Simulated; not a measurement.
# CdAu

```
Cd Au
1.0
     4.76450    0.00000    0.00000
     0.00000    3.15400    0.00000
     0.00000    0.00000    4.86440
Cd Au
2 2
Direct
  0.25000 0.00000 0.31200
  0.75000 0.00000 0.68800
  0.25000 0.50000 0.81200
  0.75000 0.50000 0.18800
```

Atoms are numbered in the order listed.

The geometry is COD entry 1510072, unchecked; take it as a test cell.

No spin–orbit coupling, which matters for the heavy atoms here.

All numbers are computed: DFT, PBE, all-electron LAPW, scalar-relativistic; DFT, PBE, PAW with the program's default frozen-core files, scalar-relativistic.

For LAPW: a Γ-centred 7×10×7 k mesh, Fermi–Dirac smearing of 0.08 eV, basis error target 1 meV/atom, no spin polarisation. PAW takes a cutoff of 420 eV at this cell. The runs share mesh, smearing and spin set-up. Values come from LAPW unless marked.

```
Pressure at this cell                                                                                                  : 6.41 GPa
Band gap                                                                                                               : none: bands cross the Fermi level, a metal
Stress xx, yy, zz (compression positive)                                                                               : 6.13, 5.51, 7.58 GPa
Largest force                                                                                                          : 0.221 eV/Å on Cd2
Density of states at the Fermi level (0.2 eV bin)                                                                      : 1.24 states/eV per cell
Löwdin charges (with 1.24 e of the cell spilling out of the atomic basis, so their sizes and signs hang on that basis) : Cd1 0.80, Au3 -0.18 e
Bader charges (from the PAW run)                                                                                       : Cd1 +0.48, Au3 -0.48 e
Volume per atom                                                                                                        : 123.3 bohr³
```

Run times: of two timed runs behind this (inputs of 4 atoms), the shorter took 30 s of wall time and the longer 1.9 min, on one thread of Intel Xeon 6975P-C (Granite Rapids). Launch command: `dft run input.yaml --threads 1 --pin off --max-ram 3072MiB --backend cpu --events-out ev --progress --plain --runs-dir out`. The hosts were shared, so the times are rough. The program was a development build.
